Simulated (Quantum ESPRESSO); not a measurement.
MnI2 under changes of volume

One of the cells (34.752 Å³/atom); the others are scaled copies at fixed shape and fractional positions:

```
I Mn
1.0
     4.18755    0.00000    0.00000
    -2.09378    3.62653    0.00000
     0.00000    0.00000    6.86517
I Mn
2 1
Cartesian
  2.0938 1.2088 5.1489
  0.0000 2.4177 1.7163
  0.0000 0.0000 0.0000
```

- Program: Quantum ESPRESSO 7.5
- Functional: PBE
- Potentials or basis: SSSP 1.3 efficiency PBE
- Cutoff: 884 eV
- Density cutoff: 10612 eV
- k mesh: 7 × 7 × 4
- Occupations: fermi-dirac, width 0.05 eV
- Spin: collinear spin, ferromagnetic start
- Starting moments: [0.0, 0.0, 4.0] μB

```csv
volume (Å³/atom),energy over the lowest point (meV/atom),pressure (GPa),gap on the mesh (eV),largest force (eV/Å)
32.708,1.71,0.9,1.05,0.189
34.071,0.00,-0.4,1.20,0.372
34.752,?,?,?,?
35.433,8.57,-1.5,1.31,0.528
36.115,16.06,-2.0,1.37,0.597
```

Problem. What does the run at 34.752 Å³/atom give?

Solution. Energy over the lowest point 3.14 meV/atom; pressure -1.0 GPa; gap on the mesh 1.26 eV; largest force 0.453 eV/Å.

Worked out: A Birch-Murnaghan fit of order 2 (a polynomial in V^(-2/3)) to the other rows has its minimum at 33.59 Å³/atom with B0 = V·E''(V) = 32 GPa at fixed shape and positions, which overstates the stiffness. It gives 3.13 meV/atom at 34.752 Å³/atom, against the run's 3.14, and -dE/dV = -1.0 GPa, against -1.0. A parabola through the other rows of the gap, of slope 3.05 eV per unit of ln V there, gives 1.26 eV, against the run's 1.26.

Energies are extrapolated to zero smearing.

Caveats: spin-orbit coupling is left out, which moves the levels of the heavy elements; an odd mesh through Γ misses points on the zone boundary, where band edges often lie; the cell's inner coordinates are idealised or old, which leaves forces on the atoms; this functional lacks dispersion, which binds the layers, so the pressure and a relaxed spacing across them are unreliable.

Run times: 5 timed runs behind this (PBE single point; inputs of 3 atoms) took 4.2 to 5 min of wall time each (median 4.9 min), on 2 threads of Arm Neoverse V1. Launch command: `OMP_NUM_THREADS=2 pw.x -in pw.in > pw.out`. The hosts were shared with other jobs.
